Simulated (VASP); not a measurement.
# NiSb: Hubbard U by linear response

NiSb, P6_3/mmc (no. 194), 16 atoms in the cell. PBE, linear-response Hubbard U; PAW potentials Ni, Sb (PBE set).

Shifted element: Ni; Shifted shell (l): 2; Cell repeated: 2 × 2 × 1; Shifts (eV): -0.2, 0.2; Shifts on single spins too: yes.

## Input

INCAR.step1:
```
SYSTEM = NiSb
ALGO = Normal
AMIX = 0.2
AMIX_MAG = 0.8
BMIX = 1E-4
BMIX_MAG = 1E-4
EDIFF = 1E-7
ENCUT = 450
GGA = PE
ISMEAR = 0
ISPIN = 2
LASPH = .True.
LCHARG = .True.
LMAXMIX = 4
LORBIT = 11
LREAL = .False.
LWAVE = .True.
MAGMOM = 2 2 2 2 -2 -2 -2 -2 0 0 0 0 0 0 0 0
NELM = 200
PREC = Accurate
SIGMA = 0.05
```

INCAR.step2, as INCAR.step1 but for:
```
- LCHARG = .True.
- LWAVE = .True.
+ ICHARG = 11
+ ISTART = 1
+ LCHARG = .False.
+ LDAU = .True.
+ LDAUJ = -0.2 0 0
+ LDAUL = 2 -1 -1
+ LDAUPRINT = 1
+ LDAUTYPE = 3
+ LDAUU = -0.2 0 0
+ LWAVE = .False.
```

INCAR.step3, as INCAR.step2 but for:
```
- ICHARG = 11
+ ICHARG = 1
```

INCAR.step4, as INCAR.step3 but for:
```
- ICHARG = 1
- LDAUJ = -0.2 0 0
- LDAUU = -0.2 0 0
+ ICHARG = 11
+ LDAUJ = 0.2 0 0
+ LDAUU = 0.2 0 0
```

INCAR.step5, as INCAR.step4 but for:
```
- ICHARG = 11
+ ICHARG = 1
```

INCAR.step6, as INCAR.step5 but for:
```
- ICHARG = 1
- LDAUJ = 0.2 0 0
- LDAUU = 0.2 0 0
+ ICHARG = 11
+ LDAUJ = 0 0 0
+ LDAUU = -0.2 0 0
```

INCAR.step7, as INCAR.step6 but for:
```
- ICHARG = 11
+ ICHARG = 1
```

INCAR.step8, as INCAR.step7 but for:
```
- ICHARG = 1
- LDAUU = -0.2 0 0
+ ICHARG = 11
+ LDAUU = 0.2 0 0
```

INCAR.step9, as INCAR.step8 but for:
```
- ICHARG = 11
+ ICHARG = 1
```

INCAR.step10, as INCAR.step9 but for:
```
- ICHARG = 1
- LDAUJ = 0 0 0
- LDAUU = 0.2 0 0
+ ICHARG = 11
+ LDAUJ = -0.2 0 0
+ LDAUU = 0 0 0
```

INCAR.step11, as INCAR.step10 but for:
```
- ICHARG = 11
+ ICHARG = 1
```

INCAR.step12, as INCAR.step11 but for:
```
- ICHARG = 1
- LDAUJ = -0.2 0 0
+ ICHARG = 11
+ LDAUJ = 0.2 0 0
```

INCAR.step13, as INCAR.step12 but for:
```
- ICHARG = 11
+ ICHARG = 1
```

KPOINTS:
```
k-points
0
Gamma
  3 3 4
```

POSCAR:
```
NiSb
1.0
    7.8560000000      0.0000000000      0.0000000000
   -3.9280000000      6.8034955722      0.0000000000
    0.0000000000      0.0000000000      5.1200000000
Ni Ni Sb
1 7 8
Direct
    0.0000000000      0.0000000000      0.5000000000
    0.0000000000      0.5000000000      0.5000000000
    0.5000000000      0.0000000000      0.5000000000
    0.5000000000      0.5000000000      0.5000000000
    0.0000000000      0.0000000000      0.0000000000
    0.0000000000      0.5000000000      0.0000000000
    0.5000000000      0.0000000000      0.0000000000
    0.5000000000      0.5000000000      0.0000000000
    0.3333333334      0.1666666666      0.7500000000
    0.3333333333      0.6666666666      0.7500000000
    0.8333333333      0.1666666666      0.7500000000
    0.8333333333      0.6666666666      0.7500000000
    0.1666666666      0.3333333334      0.2500000000
    0.1666666666      0.8333333333      0.2500000000
    0.6666666667      0.3333333334      0.2500000000
    0.6666666666      0.8333333333      0.2500000000
```

Commands (each step's output is kept before the next begins):
```
cat potpaw_PBE.64/Ni/POTCAR potpaw_PBE.64/Ni/POTCAR potpaw_PBE.64/Sb/POTCAR > POTCAR
cp INCAR.step1 INCAR
mpirun -np 4 vasp_std > vasp.out
cp CHGCAR CHGCAR.0
cp WAVECAR WAVECAR.0
cp INCAR.step2 INCAR
mpirun -np 4 vasp_std > vasp.out
cp CHGCAR.0 CHGCAR
cp WAVECAR.0 WAVECAR
cp INCAR.step3 INCAR
mpirun -np 4 vasp_std > vasp.out
cp CHGCAR.0 CHGCAR
cp WAVECAR.0 WAVECAR
cp INCAR.step4 INCAR
mpirun -np 4 vasp_std > vasp.out
cp CHGCAR.0 CHGCAR
cp WAVECAR.0 WAVECAR
cp INCAR.step5 INCAR
mpirun -np 4 vasp_std > vasp.out
cp CHGCAR.0 CHGCAR
cp WAVECAR.0 WAVECAR
cp INCAR.step6 INCAR
mpirun -np 4 vasp_std > vasp.out
cp CHGCAR.0 CHGCAR
cp WAVECAR.0 WAVECAR
cp INCAR.step7 INCAR
mpirun -np 4 vasp_std > vasp.out
cp CHGCAR.0 CHGCAR
cp WAVECAR.0 WAVECAR
cp INCAR.step8 INCAR
mpirun -np 4 vasp_std > vasp.out
cp CHGCAR.0 CHGCAR
cp WAVECAR.0 WAVECAR
cp INCAR.step9 INCAR
mpirun -np 4 vasp_std > vasp.out
cp CHGCAR.0 CHGCAR
cp WAVECAR.0 WAVECAR
cp INCAR.step10 INCAR
mpirun -np 4 vasp_std > vasp.out
cp CHGCAR.0 CHGCAR
cp WAVECAR.0 WAVECAR
cp INCAR.step11 INCAR
mpirun -np 4 vasp_std > vasp.out
cp CHGCAR.0 CHGCAR
cp WAVECAR.0 WAVECAR
cp INCAR.step12 INCAR
mpirun -np 4 vasp_std > vasp.out
cp CHGCAR.0 CHGCAR
cp WAVECAR.0 WAVECAR
cp INCAR.step13 INCAR
mpirun -np 4 vasp_std > vasp.out
```

## Result

- U (eV): 5.2
- U from spin-resolved response (eV): 5.5
- J from spin-resolved response (eV): 0.6
- Bare response (electrons/eV): 0.598
- Relaxed response (electrons/eV): 0.145

Electrons in the shifted shell, density kept fixed:

| Shift (eV) | Electrons |
|---|---|
| -0.20 | 8.339 |
| 0.00 | 8.465 |
| 0.20 | 8.578 |

Electrons in the shifted shell, density relaxed:

| Shift (eV) | Electrons |
|---|---|
| -0.20 | 8.436 |
| 0.00 | 8.465 |
| 0.20 | 8.494 |

Limits: The slopes are limited by the printed digits (0.001 electrons) and by how far each density was converged; images of the shifted atom lie 5.1 Å apart, and larger cells weren't run; one step of the last printed digit moves U by about 0.1 eV.

VASP 6.6.1 took 544 s on 4 cores (Intel Xeon 6975P-C (Granite Rapids)), a shared host.
